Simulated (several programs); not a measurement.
Many methods on one cell: CaWO4 (I4_1/a)

A 12-atom cell of CaWO4 (I4_1/a) from a materials database, relaxed with r2SCAN in the unnamed code, was computed with several methods. Space group I4_1/a (No. 88), tetragonal; conventional cell a = 5.243 Å, c = 11.341 Å, 12.99 Å³ an atom. Around Ca lie 8 O at 2.44–2.47 Å; around W lie 4 O at 1.79 Å; around O lie 1 W at 1.79 Å and 2 Ca at 2.44–2.47 Å. The values are computed, spin-unpolarised, and not measurements.

```
Ca W O
1.0
     3.70645   -5.67036   -0.04807
     3.70645    5.67036   -0.04807
    -3.65786    0.00000    3.75535
Ca W O
2 2 8
Direct
  0.62502 0.37498 0.75000
  0.37498 0.62502 0.25000
  0.12494 0.87506 0.75000
  0.87506 0.12494 0.25000
  0.94242 0.36443 0.16214
  0.63557 0.05758 0.33786
  0.05758 0.63557 0.83786
  0.36443 0.94242 0.66214
  0.28027 0.20237 0.14484
  0.79763 0.71973 0.35516
  0.71973 0.79763 0.85516
  0.20237 0.28027 0.64484
```

Gaps and times are for a single point on this cell; volume and bulk modulus come from each method's own relaxation or energy curve at fixed shape, which is too stiff where a cell has free coordinates or axes. Times are rough, from shared hosts (AMD EPYC 9R45 96-Core Processor; Arm Neoverse V2), and each method has its own mesh and cell size. A double dagger marks a value from a curve with shape and coordinates held. A star marks a curve whose lowest point is an end point. Gaps from k meshes are read at a limited set of points (mesh, symmetry points, PBE's band edges), so each method's own least gap may be somewhat smaller. Minimal bases can be far off for gaps. Times of the plane-wave ladder aren't listed, since it ran on unlike processors and cards. GLLB-SC's gap includes the derivative discontinuity. d marks a direct gap, i an indirect one (no mark: not told apart), a dash a value that wasn't computed or didn't pass its checks.

```
                              method              kind  gap (eV)  own volume (Å³/atom)  bulk modulus (GPa)  atoms computed  processor time
                              PBEsol         semilocal         –                 12.79                   –              12               –
light PBE (260 eV and a coarse mesh)  light plane-wave    4.21 d                     –                   –              12           3.7 s
                                 LDA         semilocal    4.09 d                 12.18                   –              12               –
                      PBE/SZV (CP2K)       small basis    3.02 d               14.30*‡               156*‡              12               –
                                 PBE         semilocal    4.20 d                 13.51                175‡              12               –
                     PBE/DZVP (CP2K)       small basis    4.16 d                13.24‡                177‡              12               –
                              r2SCAN         semilocal    4.60 d                 12.99                195‡              12               –
                      GLLB-SC (GPAW)   model potential      6.53                     –                   –              12               –
                             PBE+SOC         semilocal    4.16 d                     –                   –              12               –
                                PBE0            hybrid    6.49 d                     –                   –              12               –
                               HSE06            hybrid    5.71 d                     –                   –              12               –
                        Hartree-Fock    exact exchange   14.18 d                     –                   –              12               –
                            DDH-PBE0            hybrid    6.61 d                     –                   –              12               –
```

Against HSE06 (5.71 eV) and with closed or daggered gaps left aside, the nearest gap at the points sampled is that of PBE0 (+0.78 eV) and the farthest that of Hartree-Fock (+8.47 eV). HSE06 is only a yardstick of convenience: for gaps this wide it usually falls short of measured ones, so a larger value can be the better one.

Volumes against r2SCAN's: PBEsol -1.5 %, LDA -6.2 %, PBE +4.0 %.

Only the rows marked +SOC include spin-orbit coupling.
